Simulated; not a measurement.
The system is YbSe.

```
Yb Se
1.0
     0.00000    2.93350    2.93350
     2.93350    0.00000    2.93350
     2.93350    2.93350    0.00000
Yb Se
1 1
Direct
  0.00000 0.00000 0.00000
  0.50000 0.50000 0.50000
```

Base run:

| Property | Result |
| --- | --- |
| Program | unnamed code |
| Functional | PBEsol |
| Potentials or basis | built-in PAW |
| Cutoff | 420 eV |
| Density cutoff | 1680 eV |
| k mesh | 8 × 8 × 8 |
| Occupations | fermi-dirac, width 0.05 eV |
| Spin | collinear spin, ferromagnetic start |
| Starting moments | [1.0, 0.0] μB |

Its results: band gap on the k mesh none (metal or under the smearing width); pressure -3.6 GPa; net moment 0.00 μB per cell.

Q: The run is repeated on the same cell with these changes: hubbard terms from none to Yb f U = 4 eV; hubbard projectors from none to ortho-atomic (the default). What comes out?

A: Band gap on the k mesh 0.36 eV, indirect (least direct gap 0.67 eV); pressure -1.2 GPa; net moment 0.00 μB per cell.

The U term pushes filled and empty states of the shell apart.

Caveats: spin-orbit coupling is left out, which moves the levels of the heavy elements; the PAW data sets come from PBE, with cores solved anew for the run's functional, which leaves a small shift of forces and pressure; without U or exact exchange the f levels are misplaced, which can close gaps and shift moments and volumes (some runs); the magnetic or orbital state may not be the lowest (some runs).

A k mesh can miss the band edges.

Not every run made on this cell is shown here.

Cost: of two timed runs behind this (inputs of 2 atoms), the shorter took 6 s of wall time and the longer 31 s, on 2 threads of Arm Neoverse V2. Launch command: `dft run input.yaml --threads 2 --pin off --max-ram 5632MiB --backend cpu --events-out ev --progress --plain --runs-dir out`. The hosts were shared, and the program was a development build.
